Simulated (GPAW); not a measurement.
Crystal: RbAu.

```
CELL_PARAMETERS angstrom
4.09800 0.00000 0.00000
0.00000 4.09800 0.00000
0.00000 0.00000 4.09800
ATOMIC_POSITIONS crystal
Au 0.00000 0.00000 0.00000
Rb 0.50000 0.50000 0.50000
```

Base run:

- Program: GPAW 26.7.0
- Functional: LDA
- Potentials or basis: the program's PAW data sets (release 1.2.1) made for this functional
- Cutoff: 600 eV
- Basis: pw
- k mesh: 7 × 7 × 7
- Occupations: fermi-dirac, width 0.05 eV
- Spin: no spin polarisation

Its results: pressure -2.2 GPa.

Problem. The run is repeated on the same cell with these changes: functional from LDA to PBEsol; potentials or basis from the program's PAW data sets (release 1.2.1) made for this functional to PAW data sets generated in the run's folder for this functional. What comes out?

Solution. Pressure -0.7 GPa.

Caveats: with these Cu and Au data sets, volumes or pressures lay over 1.5 % or 2 GPa off other programs in two to four cells of ten.

Wall time of the runs with 2 atoms in the input: LDA band structure, 51 s; PBEsol band structure, 58 s. They ran on one thread of Arm Neoverse V1. This isn't a like-for-like benchmark. The hosts were shared with other jobs.
